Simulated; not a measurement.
# Donors, acceptors and traps in WSe₂ (P6_3/mmc)

Plane-wave DFT, PBE+D3(BJ), scalar-relativistic PAW potentials, cutoff 420 eV, no spin-orbit coupling; collinear spin where a cell may carry moments. Host WSe₂ (P6_3/mmc), Kohn–Sham gap 0.87 eV. Supercells of the given numbers of host atoms, atoms relaxed at the host's cell, one site and start each; cells this small leave errors of tenths of an eV. Charged cells carry image-charge and alignment terms; levels count from the valence band top. Some unstarred entries come from a computed database and may never have been made.

```csv
defect,host atoms,levels between neighbouring charges (eV)
As on a Se site (f),24,"(+1/0) under the valence top, (0/-1) at the valence top"
Nb on a W site (d),24,"(+1/0) under the valence top, (0/-1) at the valence top"
Re on a W site (d),24,"(+1/0) 0.61, (0/-1) over the conduction bottom"
Cu on a W site (d),42,"(+1/0) 0.08, (0/-1) 0.46"
```

**Question.** Which charge does each defect take with the Fermi level 0.1 eV inside either band edge, and what does it do to the carriers?

**Answer.** A charge q is lowest where E(q) + qE_F is least, so a level marks the Fermi energy at which two charges cost the same; where a level to a lower charge lies under the one before it, the charge between is skipped.
- As on a Se site (f): -1 near the valence top, -1 near the conduction bottom; acceptor with its level within 0.2 eV of the valence band or below it (partly filled band).
- Nb on a W site (d): -1 near the valence top, -1 near the conduction bottom; acceptor with its level within 0.2 eV of the valence band or below it (partly filled band).
- Re on a W site (d): +1 near the valence top, 0 near the conduction bottom; deep donor (partly filled band).
- Cu on a W site (d): 0 near the valence top, -1 near the conduction bottom; deep acceptor (partly filled band).

Where marked, a charge state leaves a partly filled band, of the host or of a defect level that is degenerate or spread by the small cell, so the level is doubtful. Only the charges computed compete, so others of either sign may be missing and a defect may be amphoteric. A level outside the gap means that the carrier costs less in a host band than on the defect. Shallow levels can't be resolved in cells this small, and a functional that widens the gap moves the band edges away from deep levels, so a level near an edge here may be deep in the real crystal.

Spin-orbit coupling, left out, matters for the members with heavy elements.

Cost: about 310 core-minutes for the runs cited, on Intel Xeon 6975P-C (Granite Rapids), Arm Neoverse V2 (shared hosts).